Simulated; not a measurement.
ZrO2:

```
CELL_PARAMETERS angstrom
3.59610 0.00000 0.00000
0.00000 3.59610 0.00000
0.00000 0.00000 5.17700
ATOMIC_POSITIONS crystal
Zr 0.50000 0.50000 0.50000
Zr 0.00000 0.00000 0.00000
O 0.50000 0.00000 0.79700
O 0.50000 0.00000 0.29700
O 0.00000 0.50000 0.70300
O 0.00000 0.50000 0.20300
```

* Program: an electronic-structure code
* Task: single point
* Functional: PBE
* Potentials or basis: all-electron LAPW, scalar-relativistic
* Cutoff: 350 eV (chosen from the basis error)
* Basis error allowed: 0.001 eV/atom
* k mesh: 7 × 7 × 5
* Occupations: fermi-dirac, width 0.05 eV
* Spin: no spin polarisation

On this cell: pressure 5.2 GPa; largest force 0.044 eV/Å; band gap on the k mesh 4.02 eV, indirect (least direct gap 4.13 eV).

The same run follows on a disturbed copy (atoms moved at random, drawn with an rms of 0.05 Å):

```xyz
6
Lattice="3.5961 0.0000 0.0000 0.0000 3.5961 0.0000 0.0000 0.0000 5.1770" Properties=species:S:1:pos:R:3 pbc="T T T"
Zr    1.7988    1.8063    2.5444
Zr   -0.0071   -0.0347   -0.0185
O     1.7808    0.0053    4.0690
O     1.7745    0.0166    1.5411
O    -0.0264    1.7877    3.6150
O    -0.0502    1.8031    1.1014
```

**Question.** What does the disturbed cell give?

**Answer.** The energy moves by +15.0 meV/atom; pressure 4.9 GPa; largest force 1.098 eV/Å; band gap on the k mesh 3.92 eV, indirect (least direct gap 4.01 eV).

Forces in eV/Å, atoms in the order of the input:
```
Zr  -0.194  0.043  0.728
Zr  -0.108  0.285 -0.282
O   -0.013 -0.138  0.859
O   -0.154 -0.227 -0.849
O    0.246  0.168  0.611
O    0.222 -0.132 -1.068
```

Stress tensor (GPa, compression positive):
```
 4.16  0.02  0.02
 0.02  5.59 -0.75
 0.02 -0.75  4.87
```

Caveats: an odd mesh through Γ misses points on the zone boundary, where band edges often lie.

Time and hardware: of two timed runs behind this (PBE single point; inputs of 6 atoms), the shorter took 19 s of wall time and the longer 2.1 min, on 4 threads of Intel Xeon at 2.7 GHz. Launch command: `dft run input.yaml --threads 4 --pin off --max-ram 12288MiB --backend cpu --events-out ev --progress --plain --runs-dir out`. The hosts were shared with other jobs. The program was a development build.
